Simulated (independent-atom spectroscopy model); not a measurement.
## X-ray fluorescence of LiSn₄Ru

Material: LiSn₄Ru, density 7.893 g/cm³ (from a cell in the Crystallography Open Database). Calculated with the Sherman equation for a thick sample under monochromatic light: primary fluorescence only, ideal detector. Only a fixed set of main lines is modelled (Kα, Kβ; from Sc Lℓ, Lη, Lα, Lβ1-4,6,15, Lγ1-3; from Gd Mα and Mβ, which are rough), and Siegbahn partners within 80 eV are merged at their weighted mean. Lines under 1 keV or 0.3 % are left out.

Conditions: 20.216 keV photons, incidence 30°, take-off 60° from the surface.

```csv
energy (keV),assignment,relative intensity,depth (μm)
2.558,"Ru Lα1,2",9.1,1.2
2.683,Ru Lβ1,3.4,1.4
2.755,"Ru Lβ3,4",2.3,1.5
2.836,"Ru Lβ2,15",0.64,1.6
3.045,Sn Lℓ,2.9,1.3
3.181,"Ru Lγ2,3",0.37,1.4
3.272,Sn Lη,1.2,1.5
3.443,"Sn Lα1,2",100.0,1.7
3.663,Sn Lβ1,53.7,1.9
3.734,"Sn Lβ3,4",52.0,2.0
3.792,Sn Lβ6,0.95,2.1
3.905,"Sn Lβ2,15",15.9,2.2
4.132,Sn Lγ1,4.1,1.2
4.376,"Sn Lγ2,3",5.5,1.1
```

The depth is the 1/e sampling depth of each line in this geometry.

**Question.** How do the shares of the listed intensity compare with the atomic fractions?

**Answer.** Sn: 93.8 % of the intensity, 66.7 % of the atoms; Ru: 6.2 % of the intensity, 16.7 % of the atoms. Excitation, fluorescence yield and absorption in the matrix differ from line to line. No peak is listed for Li (not excited, outside the range or under the cut).
